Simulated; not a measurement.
# Ta₂C: input and output

The input, for the program (plane waves, PAW):

```yaml
crystal:
  lattice:
    - [3.100994, 0.0, 0.0]
    - [-1.550497, 2.685541, 0.0]
    - [0.0, 0.0, 4.938587]
  atoms:
    - { symbol: Ta, position: [0.3333, 0.6667, 0.25201] }
    - { symbol: Ta, position: [0.6667, 0.3333, 0.74799] }
    - { symbol: C, position: [0.0, 0.0, 0.0] }
  symmetry: { tolerance: 0.0003 }
kpoints:
  mp_grid: { grid: [12, 12, 7], shift: [0, 0, 0] }
  band_path:
    path:
      - [0.0, 0.0, 0.0]
      - [0.5, 1.3e-07, 0.0]
      - [0.33333333, 0.33333347, 0.0]
      - [0.0, 0.0, 0.0]
      - [0.0, 0.0, 0.5]
      - [0.5, 1.3e-07, 0.5]
      - [0.33333333, 0.33333347, 0.5]
      - [0.0, 0.0, 0.5]
      - [0.5, 1.3e-07, 0.5]
      - [0.5, 1.3e-07, 0.0]
      - [0.33333333, 0.33333347, 0.5]
    npoints: 6
magnetization:
  spin_polarized: false
scf:
  occupations: { method: fermi_dirac }
  lower_state_search: "off"
  max_iter: 200
hamiltonian:
  pseudopotentials: { kind: paw }
  xc: pbe
basis:
  ecutwfc: 420
  fft_grid_basis: typed
output:
  forces: true
  stress: true
  eigenvalues: true
  bader: true
  populations: true
  elf: true
  write_potential: true
  volumetric_format: npy
  dos:
    e_range: [-12, 8]
    de: 0.05
    projected: { site_lists: { C: [C], Ta: [Ta] } }
checkpoint:
  read: saved_state
```

The run starts from an earlier solution of this cell. 

Output (shortened):

```
Free energy (F): -20117.2939 eV
Harris-Foulkes:  -20117.2939 eV  (|F-HF|=2.16e-8)
Internal energy: -20117.2692 eV  (E = F + TS)
E sigma→0 (E₀):  -20117.2815 eV
Entropy (-TS):   -0.0246 eV (-8.214 meV/atom)
Fermi energy:    18.6137 eV
--- Per-component energies (eV) ---
  E_band       = -188.0932
  E_kinetic    = 822.5918
  E_local      = -1183.3368  (includes V_loc(G=0)·N_el)
  E_nonlocal   = 55.0421
  E_hartree    = 410.2948
  E_xc         = -486.7902
  E_vxc        = -470.0351  (∫ρ·V_xc dr)
  E_paw        = -16892.5001  (= ΣΔE_a)
  E_vpaw       = -232.9449  (= ΣTr[D̂ρ^β])
  E_aug_tail   = 0.0003  (compensation charges beyond the density's cutoff)
  E_ewald      = -2842.5711
  E_smearing   = -0.0246  (= −TS)
--- Stress (GPa, compression-positive) ---
        5.6186       0.0000       0.0000
        0.0000       5.6186       0.0000
        0.0000       0.0000       5.0688
  P = ⅓ Tr σ = 5.4353 GPa (54.353 kbar)
--- Bader charges: 3 sites ---
  site symbol  charge [e]  shift [e]
     0     Ta      0.9616     0.0015
     1     Ta      0.9615     0.0015
     2      C     -1.9231     0.0030
```

Origin: a database entry at a rescaled volume.

The run behind this (3 atoms in its input) took 37 s of wall time on one thread (processor not recorded). The program was a development build.
